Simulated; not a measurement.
# One structure, 4 elements: LiCl, NaCl, RbCl, CsCl

Plane-wave DFT with scalar-relativistic PAW potentials, cutoff 420 eV, Γ-centred meshes chosen by cell and gap, Gaussian smearing with energies taken to zero width. Every cell was relaxed (cell and atoms) in a run of its own, within the symmetry of its start. Functional: LDA.

All members share space group Fm-3m and the same sites; only the element on one set of sites changes (Li, Na, Rb, Cs). Members needn't be the stable form of their composition. Energies over the elements, where given, are against the elements' standard states in the same functional (H₂, N₂, O₂ and halogens uncorrected, Hg as a solid). The first member:

Space group Fm-3m (No. 225). a = 4.964 Å, b = 4.964 Å, c = 4.964 Å, α = 90.00°, β = 90.00°, γ = 90.00°
```json
{"atom": "Li", "site": "4a", "symmetry": "m-3m", "x": "0.0000", "y": "0.0000", "z": "0.0000"}
{"atom": "Cl", "site": "4b", "symmetry": "m-3m", "x": "0.5000", "y": "0.0000", "z": "0.0000"}
```

Q: How do size, gap and binding change down the group?

A:
```tsv
compound	V (Å³/atom)	a (Å)	gap on mesh (eV)	energy over elements (eV/atom)
LiCl	15.29	4.964	6.49	-2.036
NaCl	20.40	5.465	5.07	-1.980
RbCl	32.42	6.377	4.85	-2.118
CsCl	38.23	6.737	4.73	-2.146
```

Over the series the volume grows at each step down the group; the gap narrows; binding against the elements is strongest for Cs.

Spin-orbit coupling is left out, which matters for the bands of heavy elements.

Timing: 9 timed runs behind this took 0.42 to 16 s of wall time each (median 1.4 s), on 1 to 4 threads of various AMD EPYC and Arm Neoverse processors (where recorded). Launch command of the longest: `dft run input.yaml --threads 1 --pin off --max-ram 2560MiB --backend cpu --events-out ev --progress --plain --runs-dir out`. Some hosts were shared, and the program was a development build.
